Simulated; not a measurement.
Input and command of a calculation (plane waves; scalar-relativistic PAW potentials unless the input names others):

```yaml
crystal:
  lattice:
    - [2.7079582014, 0.0, 0.0]
    - [-1.3539791007, 2.3451605948, 0.0]
    - [0.0, 0.0, 4.6781625695]
  atoms:
    - { symbol: Pt, position: [0.7469531036, 0.4186291375, 0.753196678] }
    - { symbol: Pt, position: [0.2530468964, 0.5813708625, 0.246803322] }
basis:
  ecutwfc: 420
kpoints:
  mp_grid: { grid: [12, 12, 8] }
hamiltonian:
  xc: lda
scf:
  occupations: { method: fermi_dirac, width: 0.3 }
  n_extra_bands: 0
  max_iter: 50
output:
  forces: true
  eigenvalues: true
  stress: true
```

```bash
dft run input.yaml --threads 1 --pin off --max-ram 2560MiB --backend cpu --events-out ev --progress --plain --runs-dir out
```

Task: What will the program do with this input?

Result: The program refuses it, because of too few bands (scf.n_extra_bands: not typed → 0). Also changed, but not at fault: scf.occupations: {"method": "gaussian", "width": 0.15} → {"method": "fermi_dirac", "width": 0.3}. With the sound run's settings it is accepted.

Abridged log:
```
Error: inconsistent input (scf.n_extra_bands, scf.occupations.method): n_bands = 18 leaves no empty band above the 18 bands per channel that the deck's 36 electrons occupy, and the occupations search for the Fermi level (a smearing at a finite width, or tetrahedra): a level found among occupied bands alone can fill a metal as an insulator; raise scf.n_extra_bands until at least 19 bands are solved (omitted, it auto-derives to 23) (see scf.n_extra_bands in the input reference)
```